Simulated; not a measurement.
## Ga: from pressures at one cell to lattice constants

```xyz
1
Lattice="-1.3844 1.3844 2.3112 1.3844 -1.3844 2.3112 1.3844 1.3844 -2.3112" Properties=species:S:1:pos:R:3 pbc="T T T"
Ga    0.0000    0.0000    0.0000
```

Conventional cell: a = 2.769 Å, b = 2.769 Å, c = 4.622 Å, α = 90.00°, β = 90.00°, γ = 90.00°. Ga (atom 1) has 12 Ga at 2.77 to 3.03 Å as nearest neighbours.

Structure from Materials Project entry mp-140 (possibly hypothetical), not relaxed further.

All-electron LAPW, scalar-relativistic.

The runs use a Γ-centred 18×18×18 k mesh, Fermi–Dirac smearing of 0.05 eV, basis error target 0.5 meV/atom, no spin polarisation.

With LDA, a Birch–Murnaghan fit over five volumes gives V0 = 17.17 Å³/atom, B0 = 64.1 GPa and B0′ = 4.63. At the listed cell (17.72 Å³/atom) the functionals give these pressures:

```
functional  P (GPa)
       LDA    -1.87
    PBEsol     0.17
    r²SCAN     0.59
       PBE     3.98
```

(1) Taking the stiffness at this cell, B = B0 + B0′P = 55.4 GPa, to hold for all functionals, estimate each one's zero-pressure volume for this shape.

(2) A second r²SCAN run at V/V(cell) = 1.04 gives -1.55 GPa. Use both r²SCAN points to improve its estimate.

Results:

(1) Murnaghan's form from the cell, V0 = V (1 − B0′P/B)^(−1/B0′), gives PBEsol 17.77, r²SCAN 17.91, PBE 19.33 Å³/atom, against 17.17 for LDA; in length, PBEsol +1.2 %, r²SCAN +1.4 %, PBE +4.0 % from LDA. Each functional's own stiffness differs, by 20 to 30 % at times, and the shifts of volume are uncertain by as much.

(2) The mean modulus over that step is −ΔP/Δln V = 54 GPa. A Murnaghan curve with the same B0′ through both points has B0 = 57 GPa and V0 = 17.90 Å³/atom, which confirms the first estimate of 17.91.

Cost: 9 timed runs behind this needed 23 to 38 s of wall time each (median 26 s), on one thread (processor not recorded). The program was a development build.
